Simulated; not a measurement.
## Infrared modes and screening in Ca2ZnN2 (I4/mmm)

Perturbation theory with PBEsol on the PBEsol cell, ground state and force constants on an 8×8×8 mesh. The values are computed, spin-unpolarised, and not measurements.

The symmetry is I4/mmm (No. 139, tetragonal); a = 3.545 Å, c = 12.432 Å in the conventional setting, 15.62 Å³ an atom. Ca is surrounded by 5 N at 2.37–2.52 Å; Zn is surrounded by 2 N at 1.82 Å; N is surrounded by 1 Zn at 1.82 Å and 5 Ca at 2.37–2.52 Å.

```xyz
5
Lattice="-1.7725 1.7725 6.2162 1.7725 -1.7725 6.2162 1.7725 1.7725 -6.2162" Properties=species:S:1:pos:R:3 pbc="T T T"
Ca    0.0000    0.0000    4.1892
Ca    0.0000    0.0000    8.2432
Zn    0.0000    0.0000    0.0000
N     0.0000    0.0000    1.8177
N     0.0000    0.0000   10.6147
```

Optical modes without the longitudinal term:
```json
{"ω (cm⁻¹)": "161", "degeneracy": "2", "IR intensity, summed over the level ((D/Å)²/amu)": "4.11"}
{"ω (cm⁻¹)": "167", "degeneracy": "2", "IR intensity, summed over the level ((D/Å)²/amu)": "0.00"}
{"ω (cm⁻¹)": "253", "degeneracy": "2", "IR intensity, summed over the level ((D/Å)²/amu)": "0.00"}
{"ω (cm⁻¹)": "258", "degeneracy": "1", "IR intensity, summed over the level ((D/Å)²/amu)": "0.00"}
{"ω (cm⁻¹)": "261", "degeneracy": "1", "IR intensity, summed over the level ((D/Å)²/amu)": "12.23"}
{"ω (cm⁻¹)": "287", "degeneracy": "2", "IR intensity, summed over the level ((D/Å)²/amu)": "45.92"}
{"ω (cm⁻¹)": "665", "degeneracy": "1", "IR intensity, summed over the level ((D/Å)²/amu)": "46.22"}
{"ω (cm⁻¹)": "680", "degeneracy": "1", "IR intensity, summed over the level ((D/Å)²/amu)": "0.00"}
```

All optical modes at Γ are real, from 161 to 680 cm⁻¹ without the longitudinal term; this says nothing of other wave vectors. With the long-range field the highest mode reaches 783 cm⁻¹. By the program's warning the force constants, and with them frequencies and ε⁰, aren't converged on this mesh. Of the real levels 4 are infrared active, the strongest at 665 cm⁻¹.

The electronic dielectric tensor ε∞ is 5.62 along x and y, 8.05 along z. With the ions relaxed, ε⁰ is 15.4 along x and y, 15.8 along z. Born charges, averaged over directions: Ca +2.47, Zn +0.78, N -2.86 e.

For comparison, on the r2SCAN cell the mean ε∞ is 6.29 with PBE.

Run times: 6 timed runs behind this took 9.3 s to 5.1 min of wall time each (median 53 s), on 2 threads of AMD EPYC 7R13 (Zen 3). For example: PBE band structure (5 atoms), 9.3 s; PBE relaxation (5 atoms), 31 s; PBEsol relaxation (5 atoms), 39 s; r2SCAN relaxation (5 atoms), 66 s; PBEsol phonon run, 5.1 min. Launch command: `dft run input.yaml --threads 2 --pin off --max-ram 29491MiB --backend cpu --events-out ev --progress --plain --runs-dir out`. The times give a sense of scale, and aren't a controlled comparison. The hosts were shared, so the times are rough. The program was a development build.
